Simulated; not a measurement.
Set up this calculation, as the native input.

```
Task                : single point
Functional          : PBEsol
Potentials or basis : built-in PAW
Cutoff              : 420 eV (not typed: the program's choice for these potentials)
k mesh              : 8 × 8 × 5
Occupations         : fermi-dirac, width 0.05 eV
Spin                : collinear spin, ferromagnetic start
Starting moments    : [0.0, 0.0, 3.0, 3.0] μB
```

Crystal: FeSb.

```
Sb Fe
1.0
     4.06000    0.00000    0.00000
    -2.03000    3.51606    0.00000
     0.00000    0.00000    5.13000
Sb Fe
2 2
Cartesian
  2.0300 1.1720 3.8475
  0.0000 2.3440 1.2825
  0.0000 0.0000 2.5650
  0.0000 0.0000 0.0000
```

The input as run:

input.yaml

```yaml
crystal:
  lattice:
    - [4.06, 0.0, 0.0]
    - [-2.03, 3.5160631394, 0.0]
    - [0.0, 0.0, 5.13]
  atoms:
    - { symbol: Sb, position: [0.6666666667, 0.3333333333, 0.75] }
    - { symbol: Sb, position: [0.3333333333, 0.6666666667, 0.25] }
    - { symbol: Fe, position: [0.0, 0.0, 0.5], spin: 3.0 }
    - { symbol: Fe, position: [0.0, 0.0, 0.0], spin: 3.0 }
hamiltonian:
  xc: pbesol
  pseudopotentials: { kind: paw }
magnetization:
  spin_polarized: true
kpoints:
  mp_grid: { grid: [8, 8, 5] }
scf:
  occupations: { method: fermi_dirac, width: 0.05 }
output:
  forces: true
  stress: true
  eigenvalues: true
  write_density: true
  write_potential: true
  elf: true
  volumetric_format: npy
```

Potentials or basis: built-in PAW.

Command:

```bash
$ dft run input.yaml --threads 2 --pin off --max-ram 5632MiB --backend cpu --events-out ev --progress --plain --runs-dir out
```

It gave:

| Property | Result |
| --- | --- |
| Pressure | -9.1 GPa |
| Band gap on the k mesh | none (metal or under the smearing width) |
| Net moment | 3.02 μB per cell |
| Absolute moment | 3.60 μB per cell |
| Site moments | Sb -0.06; Fe +1.62 μB |

Caveat: only a ferromagnetic start was run, and an antiferromagnetic order may lie lower in energy; the PAW data sets come from PBE, with cores solved anew for the run's functional, which leaves a small shift of forces and pressure.

It took 5.9 s on 2 threads of Intel(R) Xeon(R) 6975P-C (Granite Rapids), on a shared host, peak memory 0.53 GiB.
